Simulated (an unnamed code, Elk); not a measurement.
## Do two all-electron codes agree on RbBr?

```xyz
2
Lattice="0.0000 3.4275 3.4275 3.4275 0.0000 3.4275 3.4275 3.4275 0.0000" Properties=species:S:1:pos:R:3 pbc="T T T"
Rb    0.0000    0.0000    0.0000
Br    3.4275    3.4275    3.4275
```

Atoms are numbered in the order listed.

The cell is COD entry 1010048, as deposited and not checked against the literature; nothing was relaxed. It is an old determination, and later ones may differ.

Methods: DFT, PBE, all-electron LAPW, scalar-relativistic (unnamed code); DFT, PBE, all-electron APW+lo, Dirac cores, scalar-relativistic bands (Elk 11.2.3 with local patches).

For LAPW: a Γ-centred 7×7×7 k mesh, Fermi–Dirac smearing of 0.03 eV, basis error target 1 meV/atom, no spin polarisation. Elk uses a Γ-centred 7×7×7 k mesh, Fermi–Dirac smearing of 0.0136 eV, R·Kmax = 8 on the mean sphere radius, lmax = 10; local orbitals for empty d or f shells were added to the species files.

Levels are in eV from the valence-band top of each run, named by the unnamed code's filling and matched by band index.

Give the gap or its absence and band levels at some symmetry points as each program finds them.

Gap: 4.36 eV, direct at Γ.
| quantity | unnamed code | Elk | difference |
| --- | --- | --- | --- |
| band gap (eV) | 4.364 | 4.383 | +0.019 |
| third level below zero at X (0.500, 0.000, 0.500) | -0.471 | -0.468 | +0.003 |
| highest filled level at X (0.500, 0.000, 0.500) | -0.158 | -0.157 | +0.001 |
| lowest empty level at X (0.500, 0.000, 0.500) | 5.615 | 5.633 | +0.018 |
| third level below zero at K (0.375, 0.375, 0.750) | -0.490 | -0.488 | +0.002 |
| highest filled level at K (0.375, 0.375, 0.750) | -0.263 | -0.262 | +0.001 |
| lowest empty level at K (0.375, 0.375, 0.750) | 6.347 | 6.365 | +0.018 |
| lowest empty level at Γ (0.000, 0.000, 0.000) | 4.364 | 4.383 | +0.019 |
| third empty level at Γ (0.000, 0.000, 0.000) | 7.284 | 7.301 | +0.017 |

How closely do the listed levels (all under 8 eV) agree, and where least?

On average within 10 meV; the largest difference is 19 meV, for the lowest empty level at Γ (0.000, 0.000, 0.000). Mesh, smearing or basis can differ between the runs, so the differences give a measure of numerical error and don't rank the programs.

Wall times with 2 atoms in the input: unnamed code, 5.3 s on one thread (processor not recorded). The unnamed code was a development build.
